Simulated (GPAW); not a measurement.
SnS2 (Berndtite-2T) in GPAW: the effect of dispersion correction

Crystal: SnS2 (Berndtite-2T).

```
Sn S
1.0
     3.63900    0.00000    0.00000
    -1.81950    3.15147    0.00000
     0.00000    0.00000    5.86800
Sn S
1 2
Direct
  0.00000 0.00000 0.00000
  0.66667 0.33333 0.75000
  0.33333 0.66667 0.25000
```

Alike in all runs:

- Program: GPAW 26.7.0
- Task: elastic constants
- Functional: PBE
- Potentials or basis: GPAW PAW data sets (gpaw-data 1.2.1)
- Cutoff: 600 eV
- Basis: pw
- k mesh: 5 × 5 × 3
- Occupations: fermi-dirac, width 0.05 eV
- Spin: no spin polarisation

Each run relaxes the cell or the atoms first.

```tsv
dispersion correction	dispersion	relaxed volume (Å³/atom)	gap on the mesh (eV)
none	-	?	?
D3	D3	23.42	1.46
D3(BJ)	D3(BJ)	22.60	1.31
D4	D4	22.57	1.31
D3(BJ)-ATM	D3(BJ)+ATM	22.80	1.36
D3(op)	D3(op)	22.78	1.32
```

Question: What does the run with dispersion correction none give?

Answer: Relaxed volume 26.91 Å³/atom; gap on the mesh 1.73 eV.

Caveats: the density grid can change from cell to cell, which puts small steps into energies and stress; spin-orbit coupling is left out, which moves the levels of the heavy elements; an odd mesh through Γ misses points on the zone boundary, where band edges often lie; the volume moved by over 15 % at a fixed basis, so the end points are rough (some runs); this functional lacks dispersion, which binds the layers, so the pressure and a relaxed spacing across them are unreliable, and here the layers came unbound (some runs).

Run times: 6 timed runs behind this (inputs of 3 atoms) needed 5.2 to 5.7 min of wall time each (median 5.4 min), on one thread of Intel Xeon 6975P-C (Granite Rapids). For example: PBE elastic-constant run, 5.3 min; PBE+D3(BJ) elastic-constant run, 5.4 min; PBE+D3 elastic-constant run, 5.5 min; PBE+D4 elastic-constant run, 5.7 min. This isn't a like-for-like benchmark. The hosts were shared, so the times are rough.
